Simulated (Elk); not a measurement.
## HfN: the change of interstitial charge with volume per atom

All results are calculated (Elk 11.2.3 patched). All-electron APW+lo DFT of a crystal at fixed atoms; charges and moments inside the muffin-tin spheres and between them, moments signed along the start.

Cell of the first row (space group Fm-3m, No. 225):
```
CELL_PARAMETERS angstrom
0.00000 2.21290 2.21290
2.21290 0.00000 2.21290
2.21290 2.21290 0.00000
ATOMIC_POSITIONS crystal
Hf 0.00000 0.00000 0.00000
N 0.50000 0.50000 0.50000
```

Settings of every row: method all-electron APW+lo; functional PBE; relativity scalar; k mesh 9x9x9; filling fermi-dirac; smearing width 0.0136 eV; radius times cutoff 8; density cutoff 16 1/bohr; wave l max 10; potential l max 7; inner l max 3; radial mesh scale 2; empty states per atom 8; radial step 4; loop limit 120; point nuclei yes; added local orbitals none.

Atom:
| element | start moment (sign of the seed field) | sphere radius (Å) |
| --- | --- | --- |
| Hf | 0 | 1.2594 |
| N | 0 | 0.8096 |

Limits: no spin-orbit coupling on heavy atoms.

| row | volume per atom (Å³) | interstitial charge (electrons) |
| --- | --- | --- |
| 1 | 10.836 | 3.5388 |
| 2 | 10.842 | 3.5404 |
| 3 | 11.067 | 3.5997 |
| 4 | 11.182 | 3.6289 |
| 5 | 11.297 | 3.6571 |
| 6 | 11.528 | 3.7110 |
| 7 | 11.643 | 3.7369 |
| 8 | 11.758 | 3.7620 |
| 9 | 11.874 | ? |
| 10 | 11.989 | 3.8101 |
| 11 | 12.22 | 3.8553 |

Question: what interstitial charge should row 9 give?

Worked fit of interstitial charge. Take t = volume per atom − 11, in Å³. The shown rows have t = -0.164, -0.158, 0.067, 0.182, 0.297, 0.528, 0.643, 0.758, 0.989, 1.22. Least squares give interstitial charge = 3.58232 + 0.259668 × t − 0.029564 × t² electrons; a straight line predicts inner rows, each left out in turn, worse (root mean square 0.0054 against 0.00025 electrons). The rows lie off it by -0.0001, -0.0002, 0.0001, 0.0003, 0.0003, -0.0002, -0.0002, -0.0002, -0.0001, 0.0002. The withheld row has t = 0.874, so the fit gives 3.58232 + 0.259668 × (0.874) − 0.029564 × (0.874)² = 3.7867 electrons.

The calculation gave 3.7863 electrons. The fit lies 0.0004 electrons (0.13 % of the column's range) above it; its largest miss of a shown row is 0.0003 electrons.

Cost: 11 timed runs behind this (inputs of 2 atoms) needed 27 to 79 s of wall time each (median 43 s), on one thread of Arm Neoverse N1 or Arm Neoverse V1 (where recorded). Launch command of the longest: `OMP_NUM_THREADS=1 elk`. Some hosts were shared with other jobs.
